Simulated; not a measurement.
Level of theory: DFT PBE, scalar-relativistic, plane waves, PAW. All cells share a 420 eV cutoff and Γ-centred k meshes spaced at most about 0.3 Å⁻¹ (2π included). No spin polarisation.

All energies are static (0 K, no zero-point motion).

Compare these two cells of BaZnF4, each relaxed at this level.

1.

```cif
data_structure
_symmetry_space_group_name_H-M 'P4/nbm:1'
_symmetry_Int_Tables_number 125
_cell_length_a 6.1494
_cell_length_b 6.1494
_cell_length_c 5.4246
_cell_angle_alpha 90.000
_cell_angle_beta 90.000
_cell_angle_gamma 90.000
_cell_volume 205.13
loop_
_atom_site_label
_atom_site_type_symbol
_atom_site_symmetry_multiplicity
_atom_site_Wyckoff_symbol
_atom_site_fract_x
_atom_site_fract_y
_atom_site_fract_z
_atom_site_occupancy
Ba1 Ba 2 a 0.00000 0.00000 0.00000 1
Zn1 Zn 2 d 0.50000 0.00000 0.50000 1
F1 F 8 m 0.66863 0.83137 0.73636 1
```

2.

```cif
data_structure
_symmetry_space_group_name_H-M 'Cmmm'
_symmetry_Int_Tables_number 65
_cell_length_a 7.4805
_cell_length_b 7.7584
_cell_length_c 3.6744
_cell_angle_alpha 90.000
_cell_angle_beta 90.000
_cell_angle_gamma 90.000
_cell_volume 213.25
loop_
_atom_site_label
_atom_site_type_symbol
_atom_site_symmetry_multiplicity
_atom_site_Wyckoff_symbol
_atom_site_fract_x
_atom_site_fract_y
_atom_site_fract_z
_atom_site_occupancy
Ba1 Ba 2 d 0.00000 0.00000 0.50000 1
Zn1 Zn 2 b 0.50000 0.00000 0.00000 1
F1 F 4 g 0.23979 0.00000 0.00000 1
F2 F 4 j 0.50000 0.83178 0.50000 1
```

Question: Which is lower in energy, and by how much?

Answer: Cell 1 is lower, by 128 meV/atom. Cell 1 has space group P4/nbm (No. 125), 17.1 Å³/atom and a gap of 5.21 eV on its mesh; cell 2 has Ba and Zn ordered on rutile sites, space group Cmmm (No. 65), 17.8 Å³/atom and a gap of 4.45 eV. Counting F atoms around Ba and Zn (those within 1.25 times the shortest such distance or 1.15 times the sum of covalent radii; a plus sign parts nearer from farther groups), cell 1 has Ba 8, Zn 4 and cell 2 has Ba 6, Zn 2+4. The denser one is the lower, and pressure would at first widen the difference. In cell 1, Ba has 8 F at 2.70 Å; around Zn lie 4 F at 1.95 Å; F has 1 Zn at 1.95 Å and 2 Ba at 2.70 Å. In cell 2, around Ba lie 6 F at 2.57 Å; Zn has 2 F at 1.95 Å and 4 F at 2.25 Å; around F on a site of symmetry 2mm lie 1 Zn at 1.95 Å and 2 Ba at 2.57 Å; 1 more site not described. Both come from invented guesses. The lowest form computed isn't among them: it has space group Cmc2_1 (No. 36), 15.7 Å³/atom, is reached from a measured cell (COD) and lies 9 meV/atom below the best shown.

Kohn–Sham gaps at this level usually fall short of measured ones. Cells relaxed within their symmetry can be saddle points. Some types were kept out of the candidates beforehand, so the set may lack a known form.
